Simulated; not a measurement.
CaS (Oldhamite):

```
Ca S
1.0
     0.00000    2.84300    2.84300
     2.84300    0.00000    2.84300
     2.84300    2.84300    0.00000
Ca S
1 1
Direct
  0.00000 0.00000 0.00000
  0.50000 0.50000 0.50000
```

Base run:

| Quantity | Value |
| --- | --- |
| Program | unnamed code |
| Functional | r2SCAN |
| Potentials or basis | all-electron LAPW, scalar-relativistic |
| Cutoff | 167 eV (chosen from the basis error) |
| Basis error allowed | 0.001 eV/atom |
| k mesh | 8 × 8 × 8 |
| Occupations | fermi-dirac, width 0.05 eV |
| Spin | no spin polarisation |

Its results: band gap on the k mesh 2.79 eV, indirect (least direct gap 3.62 eV); pressure 0.3 GPa.

Task: The run is repeated on the same cell with these changes: functional from r2SCAN to LDA. What comes out?

Result: Band gap on the k mesh 2.14 eV, indirect (least direct gap 2.96 eV); pressure -3.8 GPa.

r2SCAN gives the wider gap, since meta-GGAs in the generalised Kohn-Sham scheme recover part of the derivative discontinuity.

Wall time of the runs with 2 atoms in the input: LDA band structure, 4.8 s; r2SCAN band structure, 6.3 s. They ran on one thread of Arm Neoverse V2. The times give a sense of scale, and aren't a controlled comparison. The hosts were shared, so the times are rough. The program was a development build.
